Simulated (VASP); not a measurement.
Crystal: HPbBrO.

```
CELL_PARAMETERS angstrom
7.50472 0.00000 0.00000
0.00000 4.14855 0.00000
0.00000 0.00000 10.17900
ATOMIC_POSITIONS crystal
H 0.29807 0.25000 0.61419
H 0.79807 0.25000 0.88581
H 0.70193 0.75000 0.38581
H 0.20193 0.75000 0.11419
Pb 0.19560 0.25000 0.91582
Pb 0.69560 0.25000 0.58418
Pb 0.80440 0.75000 0.08418
Pb 0.30440 0.75000 0.41581
Br 0.05437 0.75000 0.67985
Br 0.55437 0.75000 0.82015
Br 0.94563 0.25000 0.32015
Br 0.44563 0.25000 0.17985
O 0.37765 0.25000 0.53835
O 0.87765 0.25000 0.96165
O 0.62235 0.75000 0.46165
O 0.12235 0.75000 0.03835
```

The cell comes from a database or a generator and needn't be the stable form of this composition.

Base run:

* Program: VASP 6.6.1
* Functional: PBE
* Potentials or basis: VASP PAW PBE potentials, release 64 (H, Pb_d, Br, O)
* Cutoff: 520 eV
* k mesh: 3 × 5 × 2
* Occupations: fermi-dirac, width 0.02 eV
* Spin: no spin polarisation

Its results: band gap on the k mesh 3.12 eV, indirect (least direct gap 3.17 eV); pressure 0.1 GPa; largest force 0.131 eV/Å.

Problem. The run is repeated on the same cell with these changes: functional from PBE to r2SCAN; further incar settings from LREAL = Auto; ALGO = Fast; EDIFF = 1e-08; NBANDS = 70 to LREAL = Auto; ALGO = Normal; EDIFF = 1e-08; NBANDS = 70. What comes out?

Solution. Band gap on the k mesh 3.58 eV, indirect (least direct gap 3.64 eV); pressure -1.7 GPa; largest force 0.274 eV/Å.

Caveats: spin-orbit coupling is left out, which as a rule narrows the gap of such compounds by several tenths of an eV; an odd mesh through Γ misses points on the zone boundary, where band edges often lie; the PAW data sets were made with another functional, which shifts forces and pressure a little (some runs).

Of two timed runs behind this (inputs of 16 atoms), the shorter took 5.3 min of wall time and the longer 14 min, on one MPI rank of Intel Xeon Platinum 8488C (Sapphire Rapids). Launch command: `mpirun -np 1 vasp_std > vasp.out`. The hosts were shared, so the times are rough.
